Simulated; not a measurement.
## Zone-centre phonons of SnS$_{2}$ at 25 GPa: input and output

Theory: DFT PBE, scalar-relativistic, plane waves, PAW.

Launched with:
```bash
dft run input.yaml --threads 2 --pin off --max-ram 7168MiB --backend cpu --events-out ev --progress --plain --runs-dir out
```

Input (bare energies are in eV):
```yaml
crystal:
  lattice:
    - [3.4593951501, 0.0, 0.0]
    - [-1.7296975751, 2.9959240817, 0.0]
    - [0.0, 0.0, 10.0600696622]
  atoms:
    - { symbol: Sn, position: [0.3333333333, 0.6666666667, 0.6258318067] }
    - { symbol: Sn, position: [0.6666666667, 0.3333333333, 0.1258318067] }
    - { symbol: S, position: [0.6666666667, 0.3333333333, 0.7718475452] }
    - { symbol: S, position: [0.3333333333, 0.6666666667, 0.2718475452] }
    - { symbol: S, position: [0.0, 0.0, -0.0226773519] }
    - { symbol: S, position: [0.0, 0.0, 0.4773226481] }
basis:
  ecutwfc: 420
kpoints:
  mp_grid: { grid: [12, 12, 4] }
hamiltonian:
  xc: pbe
scf:
  occupations: { method: gaussian, width: 0.01 }
output:
  eigenvalues: true
phonons:
  method: dfpt
  eigenvectors: true
```

Results section of the output:
```
--- Phonons (Γ-DFPT): 6 representative perturbations + reference, on 164 of 576 k-points (Σ response iterations 18) ---
  k mesh reduced under 2 symmetry operations, with k and −k counted as one. Each operation leaves every solved perturbation unchanged. A smaller set is not used because it would not reduce the number of displacements ...
  ASR residual: 7.350e-5 → 0.000e0 eV/Å²; symmetrization residual: 3.440e-6 eV/Å²
  ASR residual per site (eV/Å²): 7.35e-5 7.35e-5 3.14e-5 3.14e-5 1.15e-5 1.15e-5
  Γ frequencies (cm⁻¹): 0.00 0.00 0.00 71.35 71.35 135.53 218.28 218.28 246.50 246.50 271.56 271.56 290.85 290.85 348.57 360.91 384.30 407.52
  non-analytic LO–TO correction: not included (Born effective charges unavailable; polar crystals: no LO–TO splitting at Γ)
```

It took 91 s on 2 threads of Intel(R) Xeon(R) 6975P-C (Granite Rapids) (shared host), peak memory 2 GiB.

Spin–orbit coupling is left out, which matters for heavy elements. Other phases may be more stable at this pressure. The bands were filled as in an insulator; under compression the gap may have closed between mesh points.

This form isn't the usual stable structure of the compound at low pressure.